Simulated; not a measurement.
Input and command of a calculation (plane waves; scalar-relativistic PAW potentials unless the input names others):

```yaml
crystal:
  lattice:
    - [0.0, 2.7270112655, 2.7270112655]
    - [2.7270112655, 0.0, 2.7270112655]
    - [2.7270112655, 2.7270112655, 0.0]
  atoms:
    - { symbol: In, position: [0.0, 0.0, 0.0] }
    - { symbol: P, position: [0.75, 0.75, 0.75] }
basis:
  ecutwfc: 420
kpoints:
  mp_grid: { grid: [10, 9, 11] }
hamiltonian:
  xc: pbesol
scf:
  occupations: { method: fixed }
  max_iter: 100
output:
  forces: true
  eigenvalues: true
  stress: true
```

```bash
dft run input.yaml --threads 1 --pin off --max-ram 3072MiB --backend cpu --events-out ev --progress --plain --runs-dir out
```

Abridged log:
```
Warning: crystal.symmetry: narrowed to the stabiliser of the k-point mesh — unitary ops 24 → 1; excluded 23 operations that carry a point of the 10×9×11 mesh (shift [0, 0, 0]) off the mesh (the run samples exactly the mesh kpoints.mp_grid names, as under crystal.symmetry.detect: false, and its converged state has the mesh's symmetry, not the crystal's; ε∞, the Born charges and the force constants of a linear response (`dielectric:` by the response, `phonons.method: dfpt`) are averaged over those of the crystal's operations that the state keeps within a tolerance, where `mesh_tensors`, `unavera ...
Basis set: ecut = 420 eV, 821 PW (Γ), exchange–correlation on 54×54×54 points (8 copies of the dense FFT grid, shifted against one another)
Bands: 13, of which v1, the nominal top of the filled ones, is band 9 counted from 1 (8 counted from 0)
Symmetry: 1 space group operations
k-points: 496 of 990 (time reversal used)
SCF iter   1: F=—  HF=-6265.223064 eV  |F-HF|=—  |Δ(HF+E_count)|=         —  Δρ=5.57e-3  dr2=1.50e-2  ethr=1.77e-3  ⟨swp⟩=5.3  Hψ=34965  notcnv=0  defer=962
SCF iter   2: F=—  HF=-6265.217571 eV  |F-HF|=—  |Δ(HF+E_count)|=   5.49e-3  Δρ=1.12e-3  dr2=3.61e-4  ethr=8.34e-5  ⟨swp⟩=3.6  Hψ=16434  notcnv=0  defer=982
SCF iter   3: F=—  HF=-6265.217527 eV  |F-HF|=—  |Δ(HF+E_count)|=   4.37e-5  Δρ=3.30e-4  dr2=2.78e-5  ethr=2.00e-6  ⟨swp⟩=2.9  Hψ=12098  notcnv=0  defer=979
SCF iter   4: F=—  HF=-6265.217533 eV  |F-HF|=—  |Δ(HF+E_count)|=   5.51e-6  Δρ=1.18e-4  dr2=4.73e-6  ethr=1.54e-7  ⟨swp⟩=3.0  Hψ=11031  notcnv=0  defer=950
SCF iter   5: F=-6265.217532 eV  HF=-6265.217532 eV  |F-HF|=2.86e-8  |Δ(HF+E_count)|=   8.58e-7  Δρ=9.65e-6  dr2=2.08e-8  ethr=2.63e-8  ⟨swp⟩=2.0  Hψ=10674  notcnv=0  defer=948
SCF iter   6: F=-6265.217532 eV  HF=-6265.217532 eV  |F-HF|=2.96e-10  |Δ(HF+E_count)|=   2.66e-8  Δρ=1.77e-6  dr2=8.16e-10  ethr=1.15e-10  ⟨swp⟩=7.6  Hψ=40542  notcnv=0
SCF 1 converged in 6 iterations: F = -6265.217532 eV  dr2 = 8.16e-10
SCF converged after 6 iterations
Free energy (F): -6265.217532 eV
Harris-Foulkes:  -6265.217532 eV  (|F-HF|=2.96e-10)
Internal energy: -6265.217532 eV  (E = F + TS)
E sigma→0 (E₀):  -6265.217532 eV
Fermi energy:    10.016419 eV
--- Forces (eV/Å), atoms counted from 1 ---
  atom   1  In     0.00010541     0.00020414     0.00009584
  atom   2  P     -0.00010512    -0.00020459    -0.00009549
--- Stress (GPa, compression-positive) ---
       25.000791      -0.000179       0.003921
       -0.000179      24.996375       0.000496
        0.003921       0.000496      25.001250
  P = ⅓ Tr σ = 24.9995 GPa (249.995 kbar)
```

One setting here is unusual or wrong in general: a mesh that breaks the symmetry (kpoints.mp_grid.grid: [10, 10, 10] → [10, 9, 11]). For this cell it did little harm to the result: the run converged in 6 SCF iterations with an energy at zero smearing 0.04 meV/atom below the reference's, pressure 25.00 GPa, largest force 0.000 eV/Å, gap on the mesh 1.22 eV. The program drops the symmetry operations that the mesh breaks, which leaves more k-points to solve, 496 here. A reference run on usual settings, whose relaxation ended at this geometry, converged, and the end of its own relaxation has pressure 25.00 GPa, largest force 0.000 eV/Å, gap on the mesh 1.18 eV (its cell was held, or driven to that pressure on purpose).

The run took 26 s on 1 thread of Intel(R) Xeon(R) Platinum 8259CL CPU @ 2.50GHz (Skylake/Cascade Lake) (shared host), peak memory 0.59 GiB.